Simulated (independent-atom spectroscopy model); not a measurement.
Model calculation of the refractive index n = 1 − δ + i β from Henke atomic scattering factors, independent atoms; the tables cover 30 eV to 30 keV.

The intended calculation: LiPN₂, density 2.94 g/cm³, photon energy 1486.7 eV.

**Question.** This was typed. What does the program do?

```yaml
formula: LiPN2
density: 2940   # g/cm3
photon_energy: 1486.7   # eV
```

**Answer.** It runs and returns δ = 2.616e-01, β = 1.549e-02. The density was typed in kg/m³, 1000 times too large, and δ and β scale with it. The sound input gives δ = 2.616e-04 and β = 1.549e-05.
